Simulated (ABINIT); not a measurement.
The system is BiTe3.

```
CELL_PARAMETERS angstrom
2.15840 1.24615 8.29153
-2.15840 1.24615 8.29153
0.00000 -2.49230 8.29153
ATOMIC_POSITIONS crystal
Bi 0.60743 0.60743 0.60743
Te 0.19482 0.19482 0.19482
Te 0.02272 0.02272 0.02272
Te 0.77652 0.77652 0.77652
```

The cell comes from a database or a generator and needn't be the stable form of this composition.

- Program: ABINIT 10.8.3 (patched build)
- Task: single point
- Functional: PBEsol
- Potentials or basis: JTH PAW PBE v2.0
- Cutoff: 599 eV
- k mesh: 7 × 7 × 7
- Occupations: fermi-dirac, width 0.05 eV
- Spin: no spin polarisation

On this cell: pressure -2.5 GPa; largest force 0.080 eV/Å; band gap on the k mesh none (metal or under the smearing width).

The same run follows on a disturbed copy (atoms moved at random, drawn with an rms of 0.05 Å):

```
Bi Te
1.0
     2.15840    1.24615    8.29153
    -2.15840    1.24615    8.29153
     0.00000   -2.49230    8.29153
Bi Te
1 3
Direct
  0.59955 0.61744 0.60322
  0.21112 0.18610 0.18886
  0.01538 0.02552 0.02729
  0.76983 0.77415 0.79107
```

Problem. What does the disturbed cell give?

Solution. The energy (extrapolated to zero smearing) moves by +2.9 meV/atom; pressure -2.4 GPa; largest force 0.206 eV/Å; band gap on the k mesh none (metal or under the smearing width).

Forces in eV/Å, atoms in the order of the input:
```
Bi   0.092 -0.057  0.176
Te  -0.124 -0.019  0.017
Te   0.062  0.084 -0.006
Te  -0.030 -0.008 -0.187
```

Stress tensor (GPa, compression positive):
```
-2.35 -0.26  0.53
-0.26 -2.17  0.13
 0.53  0.13 -2.74
```

Caveats: the PAW data sets were made with another functional, which shifts forces and pressure a little; spin-orbit coupling is left out, which moves the levels of the heavy elements.

Time and hardware: of two timed runs behind this (PBEsol single point; inputs of 4 atoms), the shorter needed 2.7 min of wall time and the longer 9.5 min, on 4 MPI ranks of Arm Neoverse V1. Launch command: `mpirun --bind-to none -np 4 abinit run.abi > log 2>&1`. The hosts were shared, so the times are rough.
